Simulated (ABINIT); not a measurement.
A calculation with ABINIT 10.8.3 (patched build) of NbRh (native input, structure typed inline):

run.abi

```
# Pseudopotentials
pp_dirpath "./"
pseudos "Rh.GGA_PBE-JTH.xml, Nb.GGA_PBE-JTH.xml"

# Structure
acell 3*1.0
rprim
     5.3706016462     0.0000000000     0.0000000000
     0.0000000000     5.3706016462     0.0000000000
     0.0000000000     0.0000000000     7.1979668087
ntypat 2
znucl 45 41
natom 2
typat 1 2
xcart
     1.4210000000     1.4210000000     1.9045000000
     0.0000000000     0.0000000000     0.0000000000 Angstrom

# Plane-wave basis
ecut 16.0
pawecutdg 32.0

# k points
kptopt 1
ngkpt 9 9 7
nshiftk 1
shiftk 0.0 0.0 0.0

# Exchange and correlation
ixc 11

# Bands and occupations
nband 19
occopt 3
tsmear 0.05 eV

# SCF cycle
nstep 100
tolvrs 1.0e-9

# Output
iomode 3
prtwf 0
prtden 0
prteig 0
prtebands 0
enunit 2
```

Potentials or basis: JTH PAW PBE v2.0.

Run with:

```console
$ abinit run.abi > log 2>&1
```

**Question.** Write the same calculation in another form: ASE script, structure typed inline.

**Answer.** As run:

Contents of run.py:

```python
import json, os
import numpy as np
from ase.units import GPa
from ase.calculators.abinit import Abinit, AbinitProfile
from ase import Atoms

atoms = Atoms(['Rh', 'Nb'],
              cell=[[2.842, 0.0, 0.0], [0.0, 2.842, 0.0], [0.0, 0.0, 3.809]],
              scaled_positions=[[0.5, 0.5, 0.5], [0.0, 0.0, 0.0]],
              pbc=True)

profile = AbinitProfile(command='abinit', pp_paths=[os.path.abspath('pseudos')])
params = dict(
    pps='pawxml', xc='PBE',
    ecut=435.3822,
    pawecutdg=870.7644,
    kptopt=1,
    ngkpt=[9, 9, 7],
    nshiftk=1,
    shiftk=[0.0, 0.0, 0.0],
    ixc=11,
    nband=19,
    occopt=3,
    tsmear=0.05,
    nstep=100,
    tolvrs=1e-09,
    prtwf=0,
    prtden=0,
)

atoms.calc = Abinit(profile=profile, directory='run', **params)
energy = atoms.get_potential_energy()
forces = atoms.get_forces()
stress = atoms.get_stress()
print(f'energy {energy:.6f} eV')
print('forces (eV/A)')
print(np.round(forces, 5))
print('stress (GPa, Voigt, tension positive)', np.round(stress / GPa, 4))
json.dump(dict(energy=energy, forces=forces.tolist(), stress=stress.tolist(), cell=atoms.cell.tolist(), frac=atoms.get_scaled_positions(wrap=False).tolist()), open('results.json', 'w'))
```

Potentials or basis: JTH PAW PBE v2.0.

Launch:

```sh
$ python run.py
```

Both were run:

|  | native input, structure typed inline | ASE script, structure typed inline |
| --- | --- | --- |
| Pressure | 6.8 GPa | 6.8 GPa |
| Band gap on the k mesh | none (metal or under the smearing width) | none (metal or under the smearing width) |
| Valence electrons inside the program's atomic spheres | Rh 14.95; Nb 10.18 | Rh 14.95; Nb 10.18 |

Keys that steer only the numerical path or the files written may differ.

Run times: of two timed runs behind this (PBE single point; inputs of 2 atoms), the shorter took 25 s of wall time and the longer 26 s, on one thread of Arm Neoverse V1. The hosts were shared with other jobs, which can slow a run.
